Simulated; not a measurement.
# AgI (Iodargyrite) under changes of volume

One of the cells (34.302 Å³/atom); the others are scaled copies at fixed shape and fractional positions:

```
I Ag
1.0
     4.59000    0.00000    0.00000
    -2.29500    3.97506    0.00000
     0.00000    0.00000    7.52000
I Ag
2 2
Direct
  0.33333 0.66667 0.50000
  0.66667 0.33333 0.00000
  0.33333 0.66667 0.13000
  0.66667 0.33333 0.63000
```

| Property | Result |
| --- | --- |
| Program | unnamed code |
| Functional | r2SCAN |
| Potentials or basis | built-in PAW |
| Cutoff | 500 eV (not typed: the program's choice for these potentials) |
| k mesh | 7 × 7 × 4 |
| Occupations | fermi-dirac, width 0.05 eV |
| Spin | no spin polarisation |

```tsv
volume (Å³/atom)	energy over the lowest point (meV/atom)	pressure (GPa)	largest force (eV/Å)
32.243	34.76	3.7	0.102
32.929	20.98	2.8	0.095
33.616	11.03	1.9	0.088
34.302	4.47	1.2	0.082
34.988	?	?	?
35.674	0.00	-0.1	0.070
36.360	1.45	-0.6	0.065
```

Problem. What does the run at 34.988 Å³/atom give?

Solution. Energy over the lowest point 0.91 meV/atom; pressure 0.5 GPa; largest force 0.076 eV/Å.

Worked out: A Birch-Murnaghan fit of order 3 (a polynomial in V^(-2/3)) to the other rows has its minimum at 35.58 Å³/atom with B0 = V·E''(V) = 29 GPa and B' = 5.3 at fixed shape and positions, which overstates the stiffness. It gives 0.91 meV/atom at 34.988 Å³/atom, against the run's 0.91, and -dE/dV = 0.5 GPa, against 0.5.

Energies are extrapolated to zero smearing.

Caveats: the PAW data sets come from PBE, with cores solved anew for the run's functional, which leaves a small shift of forces and pressure.

Timing: 7 timed runs behind this (r2SCAN single point; inputs of 4 atoms) took 11 to 20 s of wall time each (median 16 s), on 2 threads of Intel Xeon at 2.7 GHz. Launch command: `dft run input.yaml --threads 2 --pin off --max-ram 5632MiB --backend cpu --events-out ev --progress --plain --runs-dir out`. The hosts were shared, and the program was a development build.
